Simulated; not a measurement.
All-electron card of NbN

```
Nb N
1.0
     2.96700    0.00000    0.00000
    -1.48350    2.56950    0.00000
     0.00000    0.00000    5.53800
Nb N
2 2
Direct
  0.33333 0.66667 0.25000
  0.66667 0.33333 0.75000
  0.00000 0.00000 0.00000
  0.00000 0.00000 0.50000
```

Atoms are numbered in the order listed.

The cell comes from COD entry 1539168, which wasn't checked; take it as a given geometry.

All numbers are computed: DFT, PBE, all-electron LAPW, scalar-relativistic; DFT, PBE, PAW with the program's default frozen-core files, scalar-relativistic.

For LAPW: a Γ-centred 14×14×7 k mesh, Fermi–Dirac smearing of 0.05 eV, basis error target 0.5 meV/atom, no spin polarisation. PAW takes a cutoff of 420 eV at this cell. The runs share mesh, smearing and spin set-up. Values come from LAPW unless marked.

* Pressure at this cell: 54.2 kbar
* Band gap: none: bands cross the Fermi level, a metal
* Stress xx, yy, zz (compression positive): 5.44, 5.44, 5.37 GPa
* Density of states at the Fermi level (0.2 eV bin): 0.74 states/eV per cell
* Löwdin charges (with 0.13 e of the cell spilling out of the atomic basis, so their sizes and signs hang on that basis): Nb1 0.69, N3 -0.63 e
* Bader charges (from the PAW run): Nb1 +1.60, N3 -1.60 e
* Volume per atom: 71.2 bohr³

Of two timed runs behind this (inputs of 4 atoms), the shorter needed 29 s of wall time and the longer 1.7 min, on one thread of Arm Neoverse V1. Launch command: `dft run input.yaml --threads 1 --pin off --max-ram 4096MiB --backend cpu --events-out ev --progress --plain --runs-dir out`. The hosts were shared with other jobs. The program was a development build.
